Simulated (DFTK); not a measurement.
# HfTe2 (P-3m1) in DFTK: notebook

Aim: see how the results for HfTe2 move with the level of theory and the settings. Levels: LDA, AM05, BLYP. Tasks: single point, equation of state.

Program: DFTK 0.8.2. These are calculated values, not measurements. Logs are shortened: lines on timing, memory, paths and dates and some standing lists are left out, and cuts for length are marked.

## (1) The structure

It takes space group P-3m1 (No. 164, trigonal). The conventional cell has a = 3.992 Å, b = 3.992 Å, c = 7.032 Å, α = 90.00°, β = 90.00°, γ = 120.00°. Hf (site symmetry -3m) is surrounded by 6 Te at 2.89 Å. Around Te (site symmetry 3m) lie 3 Hf at 2.89 Å.

The cell is a database's computed one.

## (2) Single point, LDA, 30.42 Å³/atom (volume scaled by 0.94)

run.jl reads:

```julia
using DFTK
using PseudoPotentialData
using Unitful, UnitfulAtomic
using LinearAlgebra, Printf
using AtomsBase
include("save.jl")
disable_threading()

cell = [[3.9924001523, 0.0, 0.0],
        [-1.9962000762, 3.457519954, 0.0],
        [0.0, 0.0, 7.03236271]]u"Å"
system = periodic_system([:Hf => [0.0, 0.0, 0.0],
                          :Te => [0.6666666667, 0.3333333333, 0.75269935],
                          :Te => [0.3333333333, 0.6666666667, 0.24730065]],
                         cell; fractional=true)
lattice   = austrip.(hcat(cell_vectors(system)...))
symbols   = atomic_symbol(system, :) .|> Symbol
positions = [lattice \ austrip.(position(system, i)) for i in 1:length(system)]
pseudopotentials = PseudoFamily("cp2k.nc.sr.lda.v0_1.semicore.gth")
elements = Dict(s => ElementPsp(s, pseudopotentials) for s in unique(symbols))
atoms    = [elements[s] for s in symbols]

build_model(lattice, positions; symmetries=true) =
    model_DFT(lattice, atoms, positions;
              functionals=LDA(),
              temperature=austrip(0.05u"eV"),
              smearing=Smearing.FermiDirac(),
              symmetries)
Ecut  = 34.0  # hartree
kgrid = [5, 5, 2]
tol   = 1e-6
to_GPa = ustrip(uconvert(u"GPa", 1u"hartree/bohr^3"))

results["points"] = []
for scale in [0.94, 0.96, 0.98, 1.0, 1.02, 1.04, 1.06]
    println("\n=== scale = ", scale)
    model = build_model(cbrt(scale) * lattice, positions)
    basis = PlaneWaveBasis(model; Ecut, kgrid)
    t0 = time()
    scfres = self_consistent_field(basis;
                                   tol,
                                   nbandsalg=AdaptiveBands(model; n_bands_converge=17))
    seconds = time() - t0
    @printf "SCF: %d iterations, %.1f s\n" scfres.n_iter seconds
    forces = compute_forces_cart(scfres)
    stress = compute_stresses_cart(scfres)
    @printf "V = %.5f Å^3  F = %.8f Ha  max force = %.5f eV/Å  p = %.4f GPa\n" ustrip(auconvert(u"Å^3", model.unit_cell_volume)) scfres.energies.total ustrip(auconvert(u"eV/Å", maximum(norm, forces))) (-tr(stress) / 3 * to_GPa)
    push!(results["points"], save_scf!(scfres; forces, stress, d=Dict{String,Any}("seconds" => seconds, "n_matvec" => get(scfres, :n_matvec, 0))))
end

# third-order Birch-Murnaghan fit in x = V^(-2/3)
V = [0.94, 0.96, 0.98, 1.0, 1.02, 1.04, 1.06] * abs(det(lattice))
E = [p["total"] for p in results["points"]]
x = V .^ (-2 / 3)
c = [x .^ 0 x x .^ 2 x .^ 3] \ E
Δ = c[3]^2 - 3c[2] * c[4]
if Δ > 0
    x0 = (-c[3] + sqrt(Δ)) / 3c[4]
    B0 = 4 / 9 * x0^(7 / 2) * (2c[3] + 6c[4] * x0)
    @printf "V0 = %.4f Å^3  B0 = %.2f GPa\n" ustrip(auconvert(u"Å^3", x0^(-3 / 2))) B0 * to_GPa
end
```

Potentials or basis: cp2k.nc.sr.lda.v0_1.semicore.gth (LDA, GTH).

Started as:

```bash
> julia --threads=1 run.jl  # one pass of the loop, scale = 0.94; save.jl only writes the numbers to a file and isn't shown; printed stress counts tension as positive; times include loading and compiling
```

The log of the run:

```text
=== scale = 0.94
n     Energy            log10(ΔE)   log10(Δρ)   Diag   Δtime
---   ---------------   ---------   ---------   ----   ------
  1   -59.27235981507                    0.21    5.5    5.78s
  2   -66.52450774818        0.86       -0.12    3.8    3.95s
  3   -66.67724998939       -0.82       -0.43    4.4    4.32s
  4   -66.71670168228       -1.40       -0.83    3.6    2.94s
  5   -66.72475944979       -2.09       -1.62    3.6    3.50s
  6   -66.72469219356   +   -4.17       -1.68    1.9    2.80s
  7   -66.72487454777       -3.74       -2.64    1.0    2.55s
  8   -66.72487961186       -5.30       -3.27    3.3    3.31s
  9   -66.72488033439       -6.14       -3.56    3.1    3.34s
 10   -66.72488040193       -7.17       -3.88    2.0    2.89s
[... 84 further cycles ...]
  6   -66.71513093072   +   -4.77       -1.67    1.6    2.81s
  7   -66.71547950085       -3.46       -2.51    1.8    2.28s
  8   -66.71548678648       -5.14       -3.15    3.0    3.39s
  9   -66.71548768566       -6.05       -3.34    2.6    3.44s
 10   -66.71548787034       -6.73       -3.79    2.0    3.05s
 11   -66.71548789341       -7.64       -4.65    1.8    2.98s
 12   -66.71548789486       -8.84       -4.84    3.2    3.81s
 13   -66.71548789507       -9.68       -5.38    1.5    2.17s
 14   -66.71548789508      -10.91       -5.82    2.7    3.31s
 15   -66.71548789509      -11.08       -6.27    2.0    3.01s
SCF: 15 iterations, 51.5 s
V = 102.89775 Å^3  F = -66.71548790 Ha  max force = 0.75513 eV/Å  p = -6.8643 GPa
V0 = 91.2545 Å^3  B0 = 69.34 GPa
```

Run time: 50 s. Hardware: 1 thread of Intel Xeon Platinum 8488C (Sapphire Rapids), shared host.

These settings aren't checked as converged: the numbers below hold their error.

What came out:

* Free energy: -1815.6765 eV
* Largest force: 0.429 eV/Å
* Band gap on the k mesh: none (metal or under the smearing width)

Caveat: the k mesh is coarse (spacing up to 0.46 Å⁻¹), so the values aren't converged; the cutoff is short for these potentials, so energies and forces aren't converged, fitted volumes are rough and the log's stress (off by 3 to 10 GPa or more in trials) isn't used.

## (3) Single point, LDA, 31.06 Å³/atom (volume scaled by 0.96)

run.jl is that of step 2.

Potentials or basis: cp2k.nc.sr.lda.v0_1.semicore.gth (LDA, GTH).

Started as:

```bash
> julia --threads=1 run.jl  # one pass of the loop, scale = 0.96; save.jl only writes the numbers to a file and isn't shown; printed stress counts tension as positive; times include loading and compiling
```

It took 48 s on 1 thread of Intel Xeon Platinum 8488C (Sapphire Rapids), shared host.

These settings aren't checked as converged: the numbers below hold their error.

Results:

```
Free energy            : -1815.6680 eV
Largest force          : 0.197 eV/Å
Band gap on the k mesh : none (metal or under the smearing width)
```

Caveat: the k mesh is coarse (spacing up to 0.45 Å⁻¹), so the values aren't converged; the cutoff is short for these potentials, so energies and forces aren't converged, fitted volumes are rough and the log's stress (off by 3 to 10 GPa or more in trials) isn't used.

## (4) Single point, LDA, 31.71 Å³/atom (volume scaled by 0.98)

run.jl is that of step 3.

Started as:

```bash
> julia --threads=1 run.jl  # one pass of the loop, scale = 0.98; save.jl only writes the numbers to a file and isn't shown; printed stress counts tension as positive; times include loading and compiling
```

It took 49 s on 1 thread of Intel Xeon Platinum 8488C (Sapphire Rapids), shared host.

These settings aren't checked as converged: the numbers below hold their error.

What came out:

| Item | Value |
| --- | --- |
| Free energy | -1815.6434 eV |
| Largest force | 0.019 eV/Å |
| Band gap on the k mesh | none (metal or under the smearing width) |

Caveat: the k mesh is coarse (spacing up to 0.45 Å⁻¹), so the values aren't converged; the cutoff is short for these potentials, so energies and forces aren't converged, fitted volumes are rough and the log's stress (off by 3 to 10 GPa or more in trials) isn't used.

## (5) Single point, LDA, 32.36 Å³/atom

run.jl is that of step 4.

Started as:

```bash
> julia --threads=1 run.jl  # one pass of the loop, scale = 1.0; save.jl only writes the numbers to a file and isn't shown; printed stress counts tension as positive; times include loading and compiling
```

It took 46 s on 1 thread of Intel Xeon Platinum 8488C (Sapphire Rapids), shared host.

The run converged, but some of its settings lie outside the range that counts as converged, so its numbers aren't taken as properties of the crystal.

What came out:

```
Free energy            : -1815.6054 eV
Largest force          : 0.220 eV/Å
Band gap on the k mesh : none (metal or under the smearing width)
```

Caveat: the k mesh is coarse (spacing up to 0.45 Å⁻¹), so the values aren't converged; the cutoff is short for these potentials, so energies and forces aren't converged, fitted volumes are rough and the log's stress (off by 3 to 10 GPa or more in trials) isn't used.

## (6) Single point, LDA, 33.00 Å³/atom (volume scaled by 1.02)

run.jl is that of step 5.

Potentials or basis: cp2k.nc.sr.lda.v0_1.semicore.gth (LDA, GTH).

Started as:

```bash
> julia --threads=1 run.jl  # one pass of the loop, scale = 1.02; save.jl only writes the numbers to a file and isn't shown; printed stress counts tension as positive; times include loading and compiling
```

Run time: 52 s. Hardware: 1 thread of Intel Xeon Platinum 8488C (Sapphire Rapids), shared host.

These settings aren't checked as converged: the numbers below hold their error.

Results:

```yaml
Free_energy: -1815.5541 eV
Largest_force: 0.410 eV/Å
Band_gap_on_the_k_mesh: none (metal or under the smearing width)
```

Caveat: the k mesh is coarse (spacing up to 0.44 Å⁻¹), so the values aren't converged; the cutoff is short for these potentials, so energies and forces aren't converged, fitted volumes are rough and the log's stress (off by 3 to 10 GPa or more in trials) isn't used.

## (7) Single point, LDA, 33.65 Å³/atom (volume scaled by 1.04)

run.jl is that of step 6.

Started as:

```bash
> julia --threads=1 run.jl  # one pass of the loop, scale = 1.04; save.jl only writes the numbers to a file and isn't shown; printed stress counts tension as positive; times include loading and compiling
```

Run time: 51 s. Hardware: 1 thread of Intel Xeon Platinum 8488C (Sapphire Rapids), shared host.

The run converged, but some of its settings lie outside the range that counts as converged, so its numbers aren't taken as properties of the crystal.

What came out:

| Item | Value |
| --- | --- |
| Free energy | -1815.4925 eV |
| Largest force | 0.588 eV/Å |
| Band gap on the k mesh | none (metal or under the smearing width) |

Caveat: the k mesh is coarse (spacing up to 0.44 Å⁻¹), so the values aren't converged; the cutoff is short for these potentials, so energies and forces aren't converged, fitted volumes are rough and the log's stress (off by 3 to 10 GPa or more in trials) isn't used.

## (8) Single point, LDA, 34.30 Å³/atom (volume scaled by 1.06)

run.jl is that of step 7.

Started as:

```bash
> julia --threads=1 run.jl  # one pass of the loop, scale = 1.06; save.jl only writes the numbers to a file and isn't shown; printed stress counts tension as positive; times include loading and compiling
```

Run time: 51 s. Hardware: 1 thread of Intel Xeon Platinum 8488C (Sapphire Rapids), shared host.

These settings aren't checked as converged: the numbers below hold their error.

Results:

| Quantity | Value |
| --- | --- |
| Free energy | -1815.4209 eV |
| Largest force | 0.755 eV/Å |
| Band gap on the k mesh | none (metal or under the smearing width) |

Caveat: the k mesh is coarse (spacing up to 0.44 Å⁻¹), so the values aren't converged; the cutoff is short for these potentials, so energies and forces aren't converged, fitted volumes are rough and the log's stress (off by 3 to 10 GPa or more in trials) isn't used.

## (9) Equation of state, AM05

Edit run.jl of step 8 so:

```diff
@@ -4,3 +4,2 @@
 using LinearAlgebra, Printf
-using AtomsBase
 include("save.jl")
@@ -8,13 +7,8 @@
 
-cell = [[3.9924001523, 0.0, 0.0],
-        [-1.9962000762, 3.457519954, 0.0],
-        [0.0, 0.0, 7.03236271]]u"Å"
-system = periodic_system([:Hf => [0.0, 0.0, 0.0],
-                          :Te => [0.6666666667, 0.3333333333, 0.75269935],
-                          :Te => [0.3333333333, 0.6666666667, 0.24730065]],
-                         cell; fractional=true)
-lattice   = austrip.(hcat(cell_vectors(system)...))
-symbols   = atomic_symbol(system, :) .|> Symbol
-positions = [lattice \ austrip.(position(system, i)) for i in 1:length(system)]
-pseudopotentials = PseudoFamily("cp2k.nc.sr.lda.v0_1.semicore.gth")
+lines     = readlines("HfTe2.xyz")
+cell_ang  = reshape(parse.(Float64, split(match(r"Lattice=\"([^\"]+)\"", lines[2])[1])), 3, 3)
+lattice   = austrip(1u"Å") * cell_ang
+symbols   = [Symbol(split(l)[1]) for l in lines[3:end]]
+positions = [round.(cell_ang \ parse.(Float64, split(l)[2:4]); digits=9) for l in lines[3:end]]
+pseudopotentials = PseudoFamily("cp2k.nc.sr.pbe.v0_1.largecore.gth")
 elements = Dict(s => ElementPsp(s, pseudopotentials) for s in unique(symbols))
@@ -24,3 +18,3 @@
     model_DFT(lattice, atoms, positions;
-              functionals=LDA(),
+              functionals=[:gga_x_am05, :gga_c_am05],
               temperature=austrip(0.05u"eV"),
@@ -28,3 +22,3 @@
               symmetries)
-Ecut  = 34.0  # hartree
+Ecut  = 40.0  # hartree
 kgrid = [5, 5, 2]
```

HfTe2.xyz reads:

```xyz
3
Lattice="3.9924001523 0.0000000000 0.0000000000 -1.9962000762 3.4575199540 0.0000000000 0.0000000000 0.0000000000 7.0323627100" Properties=species:S:1:pos:R:3 pbc="T T T"
Hf     0.0000000000      0.0000000000      0.0000000000
Te     1.9962000763      1.1525066512      5.2932548408
Te    -0.0000000002      2.3050133028      1.7391078692
```

Potentials or basis: cp2k.nc.sr.pbe.v0_1.largecore.gth (PBE, GTH).

Started as:

```bash
> julia --threads=1 run.jl  # save.jl only writes the numbers to a file and isn't shown; printed stress counts tension as positive; times include loading and compiling
```

The log of the run:

```text
=== scale = 0.94
n     Energy            log10(ΔE)   log10(Δρ)   Diag   Δtime
---   ---------------   ---------   ---------   ----   ------
  1   -58.86842998760                    0.21    5.7    6.52s
  2   -65.35381819623        0.81       -0.14    3.0    4.97s
  3   -65.49393002255       -0.85       -0.53    4.5    4.89s
  4   -65.53723580402       -1.36       -1.17    4.2    5.21s
  5   -65.53892683541       -2.77       -1.99    2.7    3.64s
  6   -65.53896216671       -4.45       -2.60    1.8    3.09s
  7   -65.53896910685       -5.16       -3.14    3.0    3.61s
  8   -65.53896999424       -6.05       -3.58    2.7    3.67s
  9   -65.53897004208       -7.32       -3.82    2.0    3.25s
 10   -65.53897004897       -8.16       -4.83    1.8    3.15s
[... 73 further cycles ...]
  5   -65.53660859417       -2.45       -1.78    3.0    4.28s
  6   -65.53665481525       -4.34       -2.21    1.5    3.28s
  7   -65.53669623191       -4.38       -2.82    2.5    3.49s
  8   -65.53669762488       -5.86       -3.60    2.2    3.43s
  9   -65.53669782023       -6.71       -3.84    3.2    4.00s
 10   -65.53669784424       -7.62       -4.23    2.1    3.30s
 11   -65.53669784673       -8.60       -4.78    2.0    3.55s
 12   -65.53669784704       -9.50       -5.35    2.1    3.62s
 13   -65.53669784705      -11.00       -5.83    2.6    3.90s
 14   -65.53669784706      -11.25       -6.74    2.4    3.45s
SCF: 14 iterations, 60.1 s
V = 102.89775 Å^3  F = -65.53669785 Ha  max force = 0.47961 eV/Å  p = -6.2771 GPa
V0 = 95.3626 Å^3  B0 = 60.52 GPa
```

Wall time 7.8 min (1 thread of Intel Xeon Platinum 8488C (Sapphire Rapids), shared host); peak memory 1.9 GiB.

These settings aren't checked as converged: the numbers below hold their error.

Results:

| Item | Value |
| --- | --- |
| Equilibrium volume | 31.79 Å³/atom (rough: see the caveat) |
| Bulk modulus at fixed shape and positions | 61 GPa (rough) |

Caveat: the k mesh is coarse (spacing up to 0.45 Å⁻¹), so the values aren't converged; the fit of the energies and the printed pressures disagree; the cutoff is short for these potentials, so energies and forces aren't converged, fitted volumes are rough and the log's stress (off by 3 to 10 GPa or more in trials) isn't used; the cell was scaled at fixed shape and fractional positions, which overstates the stiffness of a crystal with free parameters, most of all of layers and chains; the potentials were made for another functional, which shifts forces and pressure; this functional lacks dispersion, which binds the layers, so the pressure and a relaxed spacing across them are unreliable.

## (10) Equation of state, BLYP

Edit run.jl of step 9 so:

```diff
@@ -7,8 +7,7 @@
 
-lines     = readlines("HfTe2.xyz")
-cell_ang  = reshape(parse.(Float64, split(match(r"Lattice=\"([^\"]+)\"", lines[2])[1])), 3, 3)
-lattice   = austrip(1u"Å") * cell_ang
-symbols   = [Symbol(split(l)[1]) for l in lines[3:end]]
-positions = [round.(cell_ang \ parse.(Float64, split(l)[2:4]); digits=9) for l in lines[3:end]]
-pseudopotentials = PseudoFamily("cp2k.nc.sr.pbe.v0_1.largecore.gth")
+lines     = readlines("POSCAR")
+lattice   = austrip(1u"Å") * parse(Float64, lines[2]) * hcat([parse.(Float64, split(l)) for l in lines[3:5]]...)
+symbols   = vcat([fill(Symbol(s), parse(Int, n)) for (s, n) in zip(split(lines[6]), split(lines[7]))]...)
+positions = [parse.(Float64, split(l)[1:3]) for l in lines[9:8+length(symbols)]]
+pseudopotentials = PseudoFamily("cp2k.nc.sr.pbe.v0_1.semicore.gth")
 elements = Dict(s => ElementPsp(s, pseudopotentials) for s in unique(symbols))
@@ -18,3 +17,3 @@
     model_DFT(lattice, atoms, positions;
-              functionals=[:gga_x_am05, :gga_c_am05],
+              functionals=[:gga_x_b88, :gga_c_lyp],
               temperature=austrip(0.05u"eV"),
```

POSCAR reads:

```
HfTe2
1.0
    3.9924001523      0.0000000000      0.0000000000
   -1.9962000762      3.4575199540      0.0000000000
    0.0000000000      0.0000000000      7.0323627100
Hf Te
1 2
Direct
    0.0000000000      0.0000000000      0.0000000000
    0.6666666667      0.3333333333      0.7526993500
    0.3333333333      0.6666666667      0.2473006500
```

Potentials or basis: cp2k.nc.sr.pbe.v0_1.semicore.gth (PBE, GTH).

Started as:

```bash
> julia --threads=1 run.jl  # save.jl only writes the numbers to a file and isn't shown; printed stress counts tension as positive; times include loading and compiling
```

It took 8.1 min on 1 thread of Intel Xeon Platinum 8488C (Sapphire Rapids), shared host; peak memory 1.9 GiB.

These settings aren't checked as converged: the numbers below hold their error.

Results:

| Quantity | Value |
| --- | --- |
| Equilibrium volume | 34.50 Å³/atom (rough: see the caveat) |
| Bulk modulus at fixed shape and positions | 50 GPa (rough) |

Caveat: the k mesh is coarse (spacing up to 0.45 Å⁻¹), so the values aren't converged; the minimum lies near or beyond the end of the volumes run; the cutoff is short for these potentials, so energies and forces aren't converged, fitted volumes are rough and the log's stress (off by 3 to 10 GPa or more in trials) isn't used; the cell was scaled at fixed shape and fractional positions, which overstates the stiffness of a crystal with free parameters, most of all of layers and chains; the potentials were made for another functional, which shifts forces and pressure; this functional lacks dispersion, which binds the layers, so the pressure and a relaxed spacing across them are unreliable.
